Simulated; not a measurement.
Input file:

```yaml
crystal:
  lattice:
    - [6.2188310357, 0.0, 0.0]
    - [0.0, 4.978784563, 0.0]
    - [0.0, 0.0, 25.6983766019]
  atoms:
    - { symbol: Al, position: [0.5, 0.9984424903, 0.3113037109] }
    - { symbol: Al, position: [0.0, 0.9984424903, 0.3113037109] }
    - { symbol: "N", position: [0.5, 0.6165575097, 0.3113037109] }
    - { symbol: "N", position: [0.0, 0.6165575097, 0.3113037109] }
    - { symbol: Al, position: [0.75, 0.4984424903, 0.3462324131] }
    - { symbol: Al, position: [0.25, 0.4984424903, 0.3462324131] }
    - { symbol: "N", position: [0.75, 0.1165575097, 0.3462324131] }
    - { symbol: "N", position: [0.25, 0.1165575097, 0.3462324131] }
    - { symbol: Al, position: [0.75, 0.9984424903, 0.4160898175] }
    - { symbol: Al, position: [0.25, 0.9984424903, 0.4160898175] }
    - { symbol: "N", position: [0.75, 0.6165575097, 0.4160898175] }
    - { symbol: "N", position: [0.25, 0.6165575097, 0.4160898175] }
    - { symbol: Al, position: [0.0, 0.4965143249, 0.4491339441] }
    - { symbol: Al, position: [0.5, 0.4965143249, 0.4491339441] }
    - { symbol: "N", position: [0.0, 0.1162351766, 0.4500030914] }
    - { symbol: "N", position: [0.5, 0.1162351766, 0.4500030914] }
    - { symbol: Al, position: [0.0, 1.0043883715, 0.5234758757] }
    - { symbol: Al, position: [0.5, 1.0043883715, 0.5234758757] }
    - { symbol: "N", position: [0.0, 0.6226809239, 0.5209368327] }
    - { symbol: "N", position: [0.5, 0.6226809239, 0.5209368327] }
    - { symbol: Al, position: [0.25, 0.4727364369, 0.5456255407] }
    - { symbol: Al, position: [0.75, 0.4727364369, 0.5456255407] }
    - { symbol: "N", position: [0.25, 0.1199543139, 0.5539627989] }
    - { symbol: "N", position: [0.75, 0.1199543139, 0.5539627989] }
    - { symbol: F, position: [0.875, 1.0621713427, 0.6442408751] }
    - { symbol: F, position: [0.875, 1.0621713427, 0.6993066102] }
basis:
  ecutwfc: 420
kpoints:
  mp_grid: { grid: [3, 3, 1] }
hamiltonian:
  xc: pbe
  dispersion: d3bj
scf:
  occupations: { method: gaussian, width: 0.05 }
output:
  forces: true
  eigenvalues: true
relax:
  adjacent_minimum: "off"
  f_tol: 0.04
  max_steps: 100
  constraints: [{ sites: [0, 1, 2, 3, 4, 5, 6, 7, 8, 9, 10, 11] }]
efield:
  axis: 3
  dipole_correction: true
  ramp_width: 0.04
```

Run as
```bash
dft run input.yaml --threads 4 --pin off --max-ram 10240MiB --backend cpu --events-out ev --progress --plain --runs-dir out
```

Theory: DFT PBE+D3(BJ), scalar-relativistic, plane waves, PAW.

Part of what the program printed, abridged (final results; tables in files aren't shown):

```
SCF converged after 3 iterations
Free energy (F): -12703.166778 eV
Harris-Foulkes:  -12703.166778 eV  (|F-HF|=5.08e-8)
Internal energy: -12703.166778 eV  (E = F + TS)
E sigma→0 (E₀):  -12703.166778 eV
Fermi energy:    -0.983748 eV
Dipole field:    D = -0.098666 V/Å  (p = -0.433853 e·Å, saw-weighted, corrected)
Work function:   Φ+ = 6.7454 eV   Φ− = 4.2098 eV
Levels:          The Fermi level and band energies are counted from a zero that moves with the ramp; work functions are not
--- Per-component energies (eV) ---
  E_band       = -864.059203
  E_kinetic    = 2306.230328
  E_local      = -67984.607253  (includes V_loc(G=0)·N_el)
  E_nonlocal   = 813.683746
  E_hartree    = 32955.534842
  E_xc         = -1372.791203
  E_vxc        = -1487.998769  (∫ρ·V_xc dr)
  E_paw        = -7540.548277  (= ΣΔE_a)
  E_vpaw       = -408.610900  (= ΣTr[D̂ρ^β])
  E_aug_tail   = 0.005230  (compensation charges beyond the density's cutoff)
  E_efield     = 0.021403  (sawtooth field / dipole correction)
  E_vefield    = -13.837936  (∫n·V_field dr)
  E_ewald      = 28124.284096
  E_disp       = -4.979692  (pairwise vdW)
  E_smearing   =  0.000000  (= −TS)
--- Forces (eV/Å), atoms counted from 1 ---
  atom   1  Al     0.00556283    -1.82363902     1.86900793
  atom   2  Al    -0.00555780    -1.82330401     1.86947997
  atom   3  N     -0.00406937     0.80988811     0.33246666
  atom   4  N      0.00417250     0.80972690     0.33353435
  atom   5  Al    -0.00125351     1.03533242    -1.64303382
  atom   6  Al     0.00168119     1.02803313    -1.63966559
  atom   7  N      0.00012884     0.32040600    -1.27820774
  atom   8  N     -0.00045033     0.32032573    -1.25141717
  atom   9  Al     0.00092222    -0.42915226     0.05833556
  atom  10  Al    -0.00482388    -0.31260566    -0.03096075
  atom  11  N     -0.00542173     0.05560254     0.54541212
  atom  12  N      0.01029382     0.00521350     0.82940151
  atom  13  Al    -0.00188433    -0.00318185    -0.00929111
  atom  14  Al     0.00237138     0.00269918     0.00176482
  atom  15  N      0.00039667    -0.00005976     0.00671194
  atom  16  N      0.00371467     0.00465285     0.00860792
  atom  17  Al     0.02751616    -0.00074808    -0.01809284
  atom  18  Al    -0.03265680    -0.00242316    -0.01363868
  atom  19  N     -0.00810325    -0.00088977     0.01356638
  atom  20  N      0.01316903     0.00289663     0.00363585
  atom  21  Al     0.00622650     0.00006140     0.00014675
  atom  22  Al    -0.00747452     0.01143895    -0.00965440
  atom  23  N     -0.00425799     0.00466941     0.00408889
  atom  24  N      0.00184582    -0.00921831     0.02708214
  atom  25  F      0.00329940    -0.01463080    -0.00912665
  atom  26  F     -0.00546319     0.00901171    -0.00020345
--- Band table (eV; the first three rows and the last of 5) ---
  k-point 0: bands = ["-26.0365", "-23.2516", "-17.3539", "-16.6356", "-15.8527", "-15.8369", "-15.7478", "-15.4044", "-15.1156", "-15.0039", "-14.9860", "-14.3758", "-13.9899", "-13.7219", "-8.5352", "-8.2761", "-7.8272", "-7.7130", "-7.4692", "-7.3072", "-7.0654", "-6.7844", "-6.6215", "-6.5730", "-6.1446", "-5.9152", "-5.8753", "-5.7480", "-5.5366", "-5.5210", "-5.4017", "-5.2620", "-5.0409", "-4.8695", "-4.3557", "-4.2554", "-4.1743", "-4.1223", "-4.1052", "-3.9158", "-3.8822", "-3.8761", "-3.6880", "-3.4668", "-3.4427", "-3.3621", "-3.1985", "-2.9749", "-2.9309", "-2.5656", "-2.5298", "-2.1953", "-2.0268", "-1.9211", "-1.7684", "-0.2018", "1.2243", "1.5018", "1.6510", "2.9983", "3.1689" ...
  k-point 1: bands = ["-26.0254", "-23.2711", "-16.9775", "-16.4061", "-15.9089", "-15.7604", "-15.6748", "-15.5564", "-15.3447", "-15.1636", "-15.1325", "-14.5024", "-14.2416", "-13.6711", "-8.5519", "-8.1984", "-8.1370", "-7.6391", "-7.5866", "-7.5026", "-7.4290", "-7.0417", "-6.8320", "-6.6897", "-6.5206", "-5.9978", "-5.9214", "-5.5115", "-5.1398", "-5.0243", "-4.8579", "-4.6140", "-4.5388", "-4.4791", "-4.3099", "-4.1252", "-4.1131", "-4.0876", "-4.0162", "-3.8880", "-3.8426", "-3.7692", "-3.4244", "-3.3234", "-3.3191", "-3.2553", "-3.2144", "-3.2013", "-3.1151", "-2.9852", "-2.6967", "-2.2597", "-2.0812", "-1.9056", "-1.7671", "0.0877", "1.0840", "1.5307", "1.9294", "2.9670", "3.2060", ...
  k-point 2: bands = ["-26.0364", "-23.2516", "-17.1076", "-16.4672", "-16.4262", "-15.9566", "-15.6800", "-15.3321", "-15.2095", "-15.0236", "-14.9487", "-14.3278", "-13.9109", "-13.7716", "-8.4514", "-8.0779", "-7.6285", "-7.5397", "-7.1657", "-6.9098", "-6.8840", "-6.6433", "-6.5355", "-6.3990", "-6.3400", "-6.0402", "-5.9125", "-5.8894", "-5.5217", "-5.4959", "-5.3967", "-5.1172", "-5.0125", "-4.9515", "-4.7938", "-4.6403", "-4.5176", "-4.4410", "-4.2102", "-4.0781", "-3.9375", "-3.8105", "-3.7399", "-3.6580", "-3.4187", "-3.2660", "-3.1513", "-3.0895", "-3.0531", "-2.9074", "-2.6437", "-2.5516", "-2.1420", "-1.9853", "-1.9082", "0.1998", "0.7987", "1.6416", "1.9854", "3.1707", "3.5186", ...
  k-point 4: bands = ["-26.0253", "-23.2711", "-16.7489", "-16.2254", "-16.1610", "-15.8216", "-15.7143", "-15.6119", "-15.3691", "-15.2909", "-15.1940", "-14.5033", "-14.1107", "-13.8248", "-8.5058", "-7.9968", "-7.8085", "-7.3799", "-7.3210", "-7.0764", "-6.9724", "-6.7969", "-6.7114", "-6.6183", "-6.4073", "-6.0590", "-5.8857", "-5.6314", "-5.5425", "-5.2599", "-5.0613", "-4.9484", "-4.7630", "-4.7103", "-4.5473", "-4.3813", "-4.3545", "-4.2657", "-4.1304", "-4.0662", "-3.9349", "-3.8725", "-3.7065", "-3.5873", "-3.4249", "-3.1911", "-3.0973", "-3.0549", "-3.0050", "-2.9889", "-2.8556", "-2.6015", "-2.1441", "-1.9051", "-1.8061", "0.2952", "0.7500", "1.6950", "2.1047", "3.4524", "3.7606", ...
--- Relaxed structure (26 steps of the walk, 26 accepted, 0 SCFs on fresh bases) ---
  F+E_penalty+E_count = -12703.16677799 eV   max|allowed force component| = 3.266e-2 eV/Å
  atoms:
    - { symbol: Al, position: [0.5, 0.99844249, 0.31130371] }
    - { symbol: Al, position: [0.0, 0.99844249, 0.31130371] }
    - { symbol: N, position: [0.5, 0.61655750, 0.31130371] }
    - { symbol: N, position: [0.0, 0.61655750, 0.31130371] }
    - { symbol: Al, position: [0.75, 0.4984424903, 0.34623241] }
    - { symbol: Al, position: [0.25, 0.4984424903, 0.34623241] }
    - { symbol: N, position: [0.75, 0.1165575097, 0.34623241] }
    - { symbol: N, position: [0.25, 0.1165575097, 0.34623241] }
    - { symbol: Al, position: [0.75, 0.99844249, 0.41608981] }
    - { symbol: Al, position: [0.25, 0.99844249, 0.41608981] }
    - { symbol: N, position: [0.75, 0.61655750, 0.41608981] }
    - { symbol: N, position: [0.25, 0.61655750, 0.41608981] }
    - { symbol: Al, position: [-0.00172664, 0.49983170, 0.45069638] }
    - { symbol: Al, position: [0.50178271, 0.49971293, 0.45073637] }
    - { symbol: N, position: [-0.00066329, 0.11813424, 0.44962083] }
    - { symbol: N, position: [0.50060819, 0.11797331, 0.44961688] }
    - { symbol: Al, position: [0.01206782, 0.99839225, 0.52017777] }
    - { symbol: Al, position: [0.48807625, 0.99827685, 0.52017218] }
    - { symbol: N, position: [-0.00313062, 0.62044706, 0.52216088] }
    - { symbol: N, position: [0.50353934, 0.62019992, 0.52236199] }
    - { symbol: Al, position: [0.24993890, 0.47761612, 0.54791131] }
    - { symbol: Al, position: [0.75069418, 0.50737424, 0.56032208] }
    - { symbol: N, position: [0.25009270, 0.12201930, 0.55302316] }
    - { symbol: N, position: [0.74995801, 0.12653510, 0.54707829] }
    - { symbol: F, position: [0.74898272, 0.97989776, 0.59782550] }
    - { symbol: F, position: [0.75542666, 0.50244122, 0.62528006] }
```

The relaxation met its thresholds.

The run took 6 min on 4 threads of Arm Neoverse V1 (shared host), peak memory 1.7 GiB.